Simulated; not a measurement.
# K3RhF6: a trial structure relaxed, part 2 of 3

Aim: relax K3RhF6 from this start, structure listed in a database for this formula (Fm-3m, No. 225), and see where it ends.

DFT PBE, scalar-relativistic, plane waves, PAW. Earlier steps stand in the parts before.

### Step 3. The relaxation

input.yaml reads:

```yaml
crystal:
  lattice:
    - [0.0, 4.41057351, 4.41057351]
    - [4.41057351, 0.0, 4.41057351]
    - [4.41057351, 4.41057351, 0.0]
  atoms:
    - { symbol: K, position: [0.25, 0.25, 0.25] }
    - { symbol: K, position: [0.75, 0.75, 0.75] }
    - { symbol: K, position: [0.5, 0.5, 0.5] }
    - { symbol: Rh, position: [0.0, 0.0, 0.0] }
    - { symbol: F, position: [0.22406612, 0.22406612, 0.77593388] }
    - { symbol: F, position: [0.22406612, 0.77593388, 0.77593388] }
    - { symbol: F, position: [0.77593388, 0.77593388, 0.22406612] }
    - { symbol: F, position: [0.22406612, 0.77593388, 0.22406612] }
    - { symbol: F, position: [0.77593388, 0.22406612, 0.77593388] }
    - { symbol: F, position: [0.77593388, 0.22406612, 0.22406612] }
basis:
  ecutwfc: 420
kpoints:
  mp_grid: { grid: [6, 6, 6] }
hamiltonian:
  xc: pbe
scf:
  occupations: { method: gaussian, width: 0.02 }
output:
  forces: true
  stress: true
  eigenvalues: true
relax:
  adjacent_minimum: "off"
  f_tol: 0.01
  max_steps: 80
  cell: { stress_tol: 0.05 }
```

The run is started by

```bash
dft run input.yaml --threads 1 --pin off --max-ram 2560MiB --backend cpu --events-out ev --progress --plain --runs-dir out
```

Standard output:

```text
Warning: RAYON_NUM_THREADS=1 ignored (pool sized by the plan → 1); use --threads N
Engine: dft, aarch64-unknown-linux-gnu
Pseudopotentials: kind: paw
Pseudopotential: K, paw, valence charge 9, recommended cutoff 420 eV (normal), K.paw
Pseudopotential: Rh, paw, valence charge 17, recommended cutoff 420 eV (normal), Rh.paw
Pseudopotential: F, paw, valence charge 7, recommended cutoff 420 eV (normal), F.paw
Functional definition: PBE
  parameter kappa = 0.804
  parameter beta = 0.06672455060314922
  exchange = pbe_x(kappa = kappa, mu = beta*pi^2/3)
  correlation = pbe_c(beta = beta)
Crystal: 10 atoms, lattice volume = 171.599 Å³
Basis set: ecut = 420 eV, 3383 PW (Γ), exchange–correlation on 90×90×90 points (8 copies of the dense FFT grid, shifted against one another)
Bands: 53, of which v1, the nominal top of the filled ones, is band 43 counted from 1 (42 counted from 0)
Symmetry: 48 space group operations
Space group: Fm-3m (ITA 225), of the structure as read, at distance tolerance 5.6e-5 Å
k-points: 16 of 216
Non-local potential: K, projectors of the file, l = 0: 3, l = 1: 2, l = 2: 2
Non-local potential: Rh, projectors of the file, l = 0: 3, l = 1: 2, l = 2: 2, l = 3: 1
Non-local potential: F, projectors of the file, l = 0: 2, l = 1: 2, l = 2: 1
PAW form: soft (Blöchl's): semilocal exchange-correlation on the pseudo side does not see the compensation charge
PAW one-centre angular grid: K, 110 points (default); XC on 64 Gauss nodes
PAW one-centre angular grid: Rh, 590 points (default); XC on 64 Gauss nodes
PAW one-centre angular grid: F, 110 points (default); XC on 64 Gauss nodes
Initial density: superposition of atomic densities (neutral atoms: chi_scale 0, normalization atom), corrected by the library's trained network
Initial wavefunctions: pseudopotential atomic-orbital guess
Functional: x = pbe(κ = 0.804, μ = 0.2195149727645171), c = pbe(β = 0.06672455060314922)
SCF iter   1: F=—  HF=-15873.218289 eV  |F-HF|=—  |Δ(HF+E_count)|=         —  Δρ=1.01e-3  dr2=4.08e-4  ethr=1.77e-3  ⟨swp⟩=7.5  Hψ=3363  notcnv=0  defer=1
preconditioner: auto → Resta (q_TF=auto, 2.432 Å⁻¹)  ε∞=3.5  [insulator: Δε(μ)=2.244 eV  Ē_g=15.117 eV  σ=0.020 eV  W_gap=1.00  n_scr=50 (ndim 8)  ℏωp=24.1 eV  f_vac=0.163  D(μ)=0.00/eV (n_scr^D=0)  ε∞_Penn≈3.5]
SCF iter   2: F=—  HF=-15873.221575 eV  |F-HF|=—  |Δ(HF+E_count)|=   3.29e-3  Δρ=5.11e-4  dr2=9.44e-5  ethr=4.75e-7  ⟨swp⟩=3.0  Hψ=2063  notcnv=0  defer=54
SCF iter   3: F=—  HF=-15873.221977 eV  |F-HF|=—  |Δ(HF+E_count)|=   4.02e-4  Δρ=1.69e-4  dr2=1.66e-5  ethr=1.10e-7  ⟨swp⟩=2.0  Hψ=1489  notcnv=0  defer=54
SCF iter   4: F=—  HF=-15873.222007 eV  |F-HF|=—  |Δ(HF+E_count)|=   2.97e-5  Δρ=5.01e-5  dr2=3.68e-6  ethr=1.93e-8  ⟨swp⟩=2.0  Hψ=1357  notcnv=0  defer=54
SCF iter   5: F=—  HF=-15873.222009 eV  |F-HF|=—  |Δ(HF+E_count)|=   2.04e-6  Δρ=2.72e-5  dr2=9.49e-7  ethr=4.28e-9  ⟨swp⟩=2.0  Hψ=1147  notcnv=0  defer=54
SCF iter   6: F=-15873.222010 eV  HF=-15873.222009 eV  |F-HF|=1.65e-7  |Δ(HF+E_count)|=   3.84e-7  Δρ=7.44e-6  dr2=9.26e-8  ethr=1.16e-10  ⟨swp⟩=8.6  Hψ=3606  notcnv=0
SCF 1 converged in 6 iterations: F = -15873.222010 eV  dr2 = 9.26e-8
relax step   1: F+E_penalty+E_count = -15873.22200956 eV  Δ(F+E_penalty+E_count) = +0.000e0 eV  max|allowed force component| = 1.591e-1 eV/Å  Δτ_max = 0.0000 Å  P = +2.481 GPa  Ω = 171.599 Å³  (6 SCF iters, dr2 threshold 1.00e-7 eV, accepted)
Crystal: 10 atoms, lattice volume = 178.870 Å³
Basis set: ecut = 420 eV, 3479 PW (Γ), exchange–correlation on 90×90×90 points (8 copies of the dense FFT grid, shifted against one another)
Initial density: handed on by an earlier stage of this run
Initial wavefunctions: those handed on with the density
iter 1 solved again at ethr=2.97e-5 eV; its pass at ethr=3.10e-3 eV (dr2=2.56e-2 eV) is discarded
SCF iter   1: F=—  HF=-15873.260851 eV  |F-HF|=—  |Δ(HF+E_count)|=         —  Δρ=4.81e-3  dr2=2.58e-2  ethr=2.97e-5  ⟨swp⟩=3.3  Hψ=3447  notcnv=0
preconditioner: auto → Resta (q_TF=auto, 2.415 Å⁻¹)  ε∞=3.5  [insulator: Δε(μ)=2.157 eV  Ē_g=14.991 eV  σ=0.020 eV  W_gap=1.00  n_scr=50 (ndim 8)  ℏωp=23.6 eV  f_vac=0.186  D(μ)=0.00/eV (n_scr^D=0)  ε∞_Penn≈3.5]
SCF iter   2: F=—  HF=-15873.255254 eV  |F-HF|=—  |Δ(HF+E_count)|=   5.60e-3  Δρ=2.74e-3  dr2=7.17e-3  ethr=2.97e-5  ⟨swp⟩=2.2  Hψ=1337  notcnv=0
SCF iter   3: F=—  HF=-15873.253977 eV  |F-HF|=—  |Δ(HF+E_count)|=   1.28e-3  Δρ=1.19e-3  dr2=2.03e-3  ethr=8.33e-6  ⟨swp⟩=2.0  Hψ=1309  notcnv=0
SCF iter   4: F=—  HF=-15873.253372 eV  |F-HF|=—  |Δ(HF+E_count)|=   6.04e-4  Δρ=2.53e-4  dr2=1.09e-4  ethr=2.37e-6  ⟨swp⟩=2.2  Hψ=1413  notcnv=0
SCF iter   5: F=—  HF=-15873.253530 eV  |F-HF|=—  |Δ(HF+E_count)|=   1.57e-4  Δρ=1.00e-4  dr2=1.09e-5  ethr=1.27e-7  ⟨swp⟩=2.8  Hψ=1496  notcnv=0
SCF iter   6: F=-15873.253535 eV  HF=-15873.253534 eV  |F-HF|=8.48e-7  |Δ(HF+E_count)|=   4.53e-6  Δρ=2.11e-5  dr2=4.66e-7  ethr=1.16e-9  ⟨swp⟩=6.4  Hψ=3913  notcnv=0
SCF 2 converged in 6 iterations: F = -15873.253535 eV  dr2 = 4.66e-7
relax step   2: F+E_penalty+E_count = -15873.25353511 eV  Δ(F+E_penalty+E_count) = -3.153e-2 eV  max|allowed force component| = 1.026e-1 eV/Å  Δτ_max = 0.0142 Å  P = +0.319 GPa  Ω = 178.870 Å³  energy of the carried Pulay correction = -1.934e-2 eV  (6 SCF iters, dr2 threshold 1.00e-6 eV, accepted)
Crystal: 10 atoms, lattice volume = 179.204 Å³
iter 1 solved again at ethr=6.08e-7 eV; its pass at ethr=3.10e-3 eV (dr2=5.23e-4 eV) is discarded
SCF iter   1: F=—  HF=-15873.254398 eV  |F-HF|=—  |Δ(HF+E_count)|=         —  Δρ=1.06e-3  dr2=5.11e-4  ethr=6.08e-7  ⟨swp⟩=3.9  Hψ=3246  notcnv=0
preconditioner: auto → Resta (q_TF=auto, 2.414 Å⁻¹)  ε∞=3.5  [insulator: Δε(μ)=2.128 eV  Ē_g=14.927 eV  σ=0.020 eV  W_gap=1.00  n_scr=50 (ndim 8)  ℏωp=23.5 eV  f_vac=0.181  D(μ)=0.00/eV (n_scr^D=0)  ε∞_Penn≈3.5]
SCF iter   2: F=—  HF=-15873.254320 eV  |F-HF|=—  |Δ(HF+E_count)|=   7.80e-5  Δρ=5.13e-4  dr2=1.11e-4  ethr=5.94e-7  ⟨swp⟩=2.0  Hψ=1154  notcnv=0
SCF iter   3: F=—  HF=-15873.254313 eV  |F-HF|=—  |Δ(HF+E_count)|=   6.15e-6  Δρ=2.48e-4  dr2=3.03e-5  ethr=1.29e-7  ⟨swp⟩=2.0  Hψ=1184  notcnv=0
SCF iter   4: F=—  HF=-15873.254311 eV  |F-HF|=—  |Δ(HF+E_count)|=   2.03e-6  Δρ=2.25e-5  dr2=7.56e-7  ethr=3.52e-8  ⟨swp⟩=2.0  Hψ=1170  notcnv=0
SCF iter   5: F=-15873.254311 eV  HF=-15873.254311 eV  |F-HF|=4.09e-8  |Δ(HF+E_count)|=   3.62e-8  Δρ=9.01e-6  dr2=1.61e-7  ethr=7.65e-10  ⟨swp⟩=4.8  Hψ=3014  notcnv=0
SCF 3 converged in 5 iterations: F = -15873.254311 eV  dr2 = 1.61e-7
relax step   3: F+E_penalty+E_count = -15873.25431144 eV  Δ(F+E_penalty+E_count) = -7.763e-4 eV  max|allowed force component| = 3.073e-3 eV/Å  Δτ_max = 0.0044 Å  P = -0.002 GPa  Ω = 179.204 Å³  energy of the carried Pulay correction = -2.021e-2 eV  (5 SCF iters, dr2 threshold 6.58e-7 eV, accepted)
[... 11 lines left out ...]
relax step   4: F+E_penalty+E_count = -15873.28111688 eV  Δ(F+E_penalty+E_count) = -2.681e-2 eV  max|allowed force component| = 2.857e-3 eV/Å  Δτ_max = 0.0000 Å  P = +0.295 GPa  Ω = 179.204 Å³  stress off target by 2.95e-1 GPa  SCF on the basis re-selected at this cell (its energy is not comparable with the rows above)  (7 SCF iters)
[... 12 lines left out ...]
relax step   5: F+E_penalty+E_count = -15873.27930827 eV  Δ(F+E_penalty+E_count) = +1.809e-3 eV  max|allowed force component| = 7.635e-4 eV/Å  Δτ_max = 0.0027 Å  P = +0.052 GPa  Ω = 180.342 Å³  energy of the carried Pulay correction = -3.061e-3 eV  (6 SCF iters, dr2 threshold 2.17e-7 eV, accepted)
[... 10 lines left out ...]
relax step   6: F+E_penalty+E_count = -15873.27863461 eV  Δ(F+E_penalty+E_count) = +6.737e-4 eV  max|allowed force component| = 2.327e-3 eV/Å  Δτ_max = 0.0007 Å  P = +0.003 GPa  Ω = 180.600 Å³  energy of the carried Pulay correction = -3.776e-3 eV  (6 SCF iters, dr2 threshold 6.64e-9 eV, accepted)
iter 1 solved again at ethr=8.75e-8 eV; its pass at ethr=3.10e-3 eV (dr2=7.52e-5 eV) is discarded
SCF iter   1: F=—  HF=-15873.280144 eV  |F-HF|=—  |Δ(HF+E_count)|=         —  Δρ=1.72e-4  dr2=2.58e-6  ethr=8.75e-8  ⟨swp⟩=3.0  Hψ=5752  notcnv=0
preconditioner: auto → Resta (q_TF=auto, 2.411 Å⁻¹)  ε∞=3.5  [insulator: Δε(μ)=2.117 eV  Ē_g=14.898 eV  σ=0.020 eV  W_gap=1.00  n_scr=50 (ndim 8)  ℏωp=23.4 eV  f_vac=0.186  D(μ)=0.00/eV (n_scr^D=0)  ε∞_Penn≈3.5]
SCF iter   2: F=—  HF=-15873.281902 eV  |F-HF|=—  |Δ(HF+E_count)|=   1.76e-3  Δρ=8.46e-5  dr2=9.23e-7  ethr=3.00e-9  ⟨swp⟩=2.0  Hψ=1440  notcnv=0
SCF iter   3: F=—  HF=-15873.282350 eV  |F-HF|=—  |Δ(HF+E_count)|=   4.48e-4  Δρ=3.90e-5  dr2=1.67e-7  ethr=1.07e-9  ⟨swp⟩=2.0  Hψ=1328  notcnv=0
SCF iter   4: F=—  HF=-15873.282464 eV  |F-HF|=—  |Δ(HF+E_count)|=   1.14e-4  Δρ=4.57e-6  dr2=7.89e-9  ethr=1.95e-10  ⟨swp⟩=2.0  Hψ=1520  notcnv=0
SCF iter   5: F=—  HF=-15873.282465 eV  |F-HF|=—  |Δ(HF+E_count)|=   1.05e-6  Δρ=7.34e-7  dr2=3.91e-10  ethr=9.18e-12  ⟨swp⟩=2.0  Hψ=1520  notcnv=0
SCF iter   6: F=-15873.282465 eV  HF=-15873.282465 eV  |F-HF|=6.18e-11  |Δ(HF+E_count)|=   1.69e-8  Δρ=1.81e-7  dr2=6.62e-11  ethr=1.00e-12  ⟨swp⟩=4.7  Hψ=2748  notcnv=0
SCF 7 converged in 6 iterations: F = -15873.282465 eV  dr2 = 6.62e-11
relax step   7: F+E_penalty+E_count = -15873.28246521 eV  Δ(F+E_penalty+E_count) = -3.831e-3 eV  max|allowed force component| = 2.354e-3 eV/Å  Δτ_max = 0.0000 Å  P = +0.021 GPa  Ω = 180.600 Å³  stress off target by 2.12e-2 GPa  SCF on the basis re-selected at this cell (its energy is not comparable with the rows above)  (6 SCF iters)
basis re-selected at this cell: Δ(F+E_penalty+E_count) = -3.831e-3 eV, ΔP = +0.018 GPa vs the last step (what re-selecting the basis moved, of the pressure what is left beyond the Pulay correction that the steps carried, after the strain that the cell walked since its last selection, with what the two solves' SCF thresholds leave and, on support functions, any second-order correction that the steps lacked; it is no measure of the basis error at this ecutwfc). This SCF's stress stands 2.12e-2 GPa from its target on what of the cell is left free (relax.cell.stress_tol is 5.00e-2 GPa) and its largest allowed force component is 2.35e-3 eV/Å (relax.f_tol is 1.00e-2 eV/Å): within both
SCF converged after 6 iterations
Free energy (F): -15873.282465 eV
Harris-Foulkes:  -15873.282465 eV  (|F-HF|=6.18e-11)
Internal energy: -15873.282465 eV  (E = F + TS)
E sigma→0 (E₀):  -15873.282465 eV
Fermi energy:    5.268385 eV
--- Per-component energies (eV) ---
  E_band       = -891.935181
  E_kinetic    = 2570.292622
  E_local      = -9137.510657  (includes V_loc(G=0)·N_el)
  E_nonlocal   = 834.391219
  E_hartree    = 3489.561716
  E_xc         = -1105.692911
  E_vxc        = -1385.853076  (∫ρ·V_xc dr)
  E_paw        = -7134.556575  (= ΣΔE_a)
  E_vpaw       = -752.393171  (= ΣTr[D̂ρ^β])
  E_aug_tail   = 0.013726  (compensation charges beyond the density's cutoff)
  E_ewald      = -5389.781606
  E_smearing   = -0.000000  (= −TS)
  E_closure    = 0.000000  (closes the sum)
  Σ components = -15873.282465   (vs F -15873.282465, Δ=0.00e0)
--- Forces (eV/Å), atoms counted from 1 ---
  atom   1  K      0.00000000     0.00000000     0.00000000
  atom   2  K     -0.00000000    -0.00000000    -0.00000000
  atom   3  K      0.00000000     0.00000000     0.00000000
  atom   4  Rh    -0.00000000     0.00000000     0.00000000
  atom   5  F     -0.00000000    -0.00000000     0.00235383
  atom   6  F     -0.00235383     0.00000000     0.00000000
  atom   7  F      0.00000000     0.00000000    -0.00235383
  atom   8  F     -0.00000000     0.00235383    -0.00000000
  atom   9  F      0.00000000    -0.00235383     0.00000000
  atom  10  F      0.00235383    -0.00000000    -0.00000000
  max |Σ_I F_I| component: 2.53e-18 eV/Å
--- Stress (GPa, compression-positive) ---
        0.021198      -0.000000      -0.000000
       -0.000000       0.021198      -0.000000
       -0.000000      -0.000000       0.021198
  P = ⅓ Tr σ = 0.0212 GPa (0.212 kbar)
--- Band table (eV; the first three rows and the last of 16) ---
  k-point 0: bands = ["-74.0977", "-41.9887", "-41.9887", "-41.9887", "-25.3027", "-25.2934", "-24.0121", "-18.4023", "-18.1613", "-18.1613", "-18.0872", "-18.0872", "-18.0872", "-8.8033", "-8.8033", "-8.8033", "-8.7599", "-8.7599", "-8.7599", "-7.5737", "-7.5737", "-7.5737", "-1.6330", "-1.6330", "-1.3777", "-0.7489", "-0.7489", "-0.7489", "-0.1191", "-0.1191", "-0.1191", "0.7942", "0.7942", "0.7942", "0.8394", "0.8394", "0.8394", "1.2423", "1.2423", "1.2423", "4.0727", "4.0727", "4.0727", "6.4717", "6.4717", "7.5912", "10.7585", "10.7585", "11.2623", "11.2623", "11.2623", "11.8516", "11.8516"]
  k-point 1: bands = ["-74.0977", "-41.9887", "-41.9887", "-41.9887", "-25.3019", "-25.2939", "-24.0121", "-18.4108", "-18.1687", "-18.1687", "-18.0800", "-18.0798", "-18.0798", "-8.7988", "-8.7988", "-8.7953", "-8.7611", "-8.7611", "-8.7551", "-7.5809", "-7.5773", "-7.5773", "-1.5860", "-1.5860", "-1.3063", "-0.7469", "-0.7261", "-0.7261", "-0.1798", "-0.1489", "-0.1489", "0.7385", "0.7445", "0.7445", "0.8110", "0.8163", "0.8163", "1.2127", "1.2127", "1.2236", "4.0866", "4.0940", "4.0940", "6.5037", "6.5037", "7.8530", "10.8644", "10.8644", "11.1525", "11.3755", "11.3755", "11.5766", "11.8251"]
  k-point 2: bands = ["-74.0978", "-41.9887", "-41.9887", "-41.9887", "-25.2999", "-25.2953", "-24.0121", "-18.4268", "-18.1807", "-18.1807", "-18.0679", "-18.0679", "-18.0668", "-8.7882", "-8.7882", "-8.7754", "-8.7654", "-8.7654", "-8.7494", "-7.5949", "-7.5844", "-7.5844", "-1.4816", "-1.4816", "-1.1337", "-0.7346", "-0.6755", "-0.6755", "-0.3269", "-0.2222", "-0.2222", "0.5313", "0.6258", "0.6258", "0.7955", "0.7955", "0.8501", "1.1497", "1.1497", "1.1812", "4.1126", "4.1349", "4.1349", "6.5673", "6.5673", "8.5519", "10.4716", "11.1449", "11.1449", "11.5912", "11.6181", "11.6181", "11.7458"]
  k-point 15: bands = ["-74.0977", "-41.9887", "-41.9887", "-41.9887", "-25.2980", "-25.2966", "-24.0123", "-18.4180", "-18.1727", "-18.1577", "-18.0906", "-18.0899", "-18.0692", "-8.7883", "-8.7808", "-8.7795", "-8.7571", "-8.7429", "-8.7379", "-7.5862", "-7.5763", "-7.5739", "-1.7035", "-1.5533", "-1.1985", "-0.7977", "-0.6478", "-0.5685", "-0.2485", "-0.0965", "-0.0906", "0.6317", "0.6804", "0.6823", "0.6825", "0.7338", "0.7432", "0.9705", "1.0628", "1.1874", "4.0955", "4.1743", "4.2096", "6.3602", "6.5420", "9.8926", "10.3964", "10.5588", "10.9611", "11.4280", "11.6838", "11.9808", "12.1477"]
--- Relaxed structure (5 steps of the walk, 5 accepted, 2 SCFs on fresh bases) ---
  F+E_penalty+E_count = -15873.28246521 eV   max|allowed force component| = 2.354e-3 eV/Å   (the final SCF, on the basis selected at the relaxed cell)
  cell:  # Å, volume = 180.6002 Å³
    - [2.420301720126734e-34, 4.486380418354501, 4.486380418354501]
    - [4.486380418354501, 4.426604449076715e-34, 4.486380418354501]
    - [4.486380418354501, 4.486380418354501, 4.776911280839616e-35]
  atoms:
    - { symbol: K, position: [0.25, 0.25, 0.25] }
    - { symbol: K, position: [0.75, 0.75, 0.75] }
    - { symbol: K, position: [0.5, 0.5, 0.5] }
    - { symbol: Rh, position: [3.736446741997435e-19, -9.832754584203821e-20, -1.2782580959464875e-19] }
    - { symbol: F, position: [0.2225590390806278, 0.2225590390806278, 0.7774409609193722] }
    - { symbol: F, position: [0.22255903908062802, 0.777440960919372, 0.777440960919372] }
    - { symbol: F, position: [0.777440960919372, 0.777440960919372, 0.22255903908062802] }
    - { symbol: F, position: [0.2225590390806278, 0.7774409609193722, 0.2225590390806278] }
    - { symbol: F, position: [0.777440960919372, 0.22255903908062802, 0.777440960919372] }
    - { symbol: F, position: [0.7774409609193722, 0.2225590390806278, 0.2225590390806278] }
```

It took 64 s on 1 thread of Arm Neoverse V2, shared host; peak memory 0.49 GiB.

Relaxation path:

| step | energy from step 1 (eV/cell) | largest force component (eV/Å) | pressure (GPa) | volume (Å³) |
| --- | --- | --- | --- | --- |
| 1 | 0.0000 | 0.1591 | 2.48 | 171.60 |
| 2 | -0.0315 | 0.1026 | 0.32 | 178.87 |
| 3 | -0.0323 | 0.0031 | 0.00 | 179.20 |
| 4 | -0.0591 | 0.0029 | 0.29 | 179.20 |
| 5 | -0.0573 | 0.0008 | 0.05 | 180.34 |
| 6 | -0.0566 | 0.0023 | 0.00 | 180.60 |
| 7 | -0.0605 | 0.0024 | 0.02 | 180.60 |

Step 1 is the start. Steps 4, 7 each repeat the geometry before them on a plane-wave basis chosen anew, so the energy can jump there without any move.

Lengths and angles in the start's conventional setting:

|  | before | after | change |
| --- | --- | --- | --- |
| a (Å) | 8.821 | 8.973 | +1.7 % |
| b (Å) | 8.821 | 8.973 | +1.7 % |
| c (Å) | 8.821 | 8.973 | +1.7 % |
| volume (Å³/atom) | 17.16 | 18.06 | +5.2 % |
| shortest distance (Å) | 1.977 | 1.997 | +1.0 % |
| space group (0.01 Å) | Fm-3m | Fm-3m | same |

Forces and stress were held to the start's 48 operations: a distortion of lower symmetry was not tested.

[end of part 2 of 3]
